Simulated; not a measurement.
The system is I.

```
CELL_PARAMETERS angstrom
3.63503 -2.39502 0.00000
3.63503 2.39502 0.00000
0.00000 0.00000 9.79344
ATOMIC_POSITIONS crystal
I 0.64930 0.35070 0.38440
I 0.14930 0.85070 0.11560
I 0.35070 0.64930 0.61560
I 0.85070 0.14930 0.88440
```

Base run:

| Quantity | Value |
| --- | --- |
| Program | unnamed code |
| Functional | PBE |
| Potentials or basis | all-electron LAPW, scalar-relativistic |
| Cutoff | 253 eV |
| Density cutoff | 1010 eV |
| Basis error allowed | 0.002 eV/atom |
| k mesh | 7 × 7 × 3 |
| Occupations | fermi-dirac, width 0.05 eV |
| Spin | no spin polarisation |

Its results: band gap on the k mesh 1.34 eV, indirect (least direct gap 1.43 eV); pressure 1.8 GPa; largest force 0.854 eV/Å.

Q: The run is repeated on the same cell with these changes: functional from PBE to r2SCAN. What comes out?

A: Band gap on the k mesh 1.60 eV, indirect (least direct gap 1.69 eV); pressure 1.2 GPa; largest force 0.635 eV/Å.

r2SCAN gives the wider gap, since meta-GGAs in the generalised Kohn-Sham scheme recover part of the derivative discontinuity.

Caveats: spin-orbit coupling is left out, which moves the levels of the heavy elements.

A k mesh can miss the band edges.

Not every run made on this cell is shown here.

Wall times with 4 atoms in the input: PBE band structure, 38 s; r2SCAN band structure, 41 s. They ran on 2 threads of Intel Xeon Platinum 8259CL (Skylake/Cascade Lake). The times give a sense of scale, and aren't a controlled comparison. The hosts were shared, so the times are rough. The program was a development build.
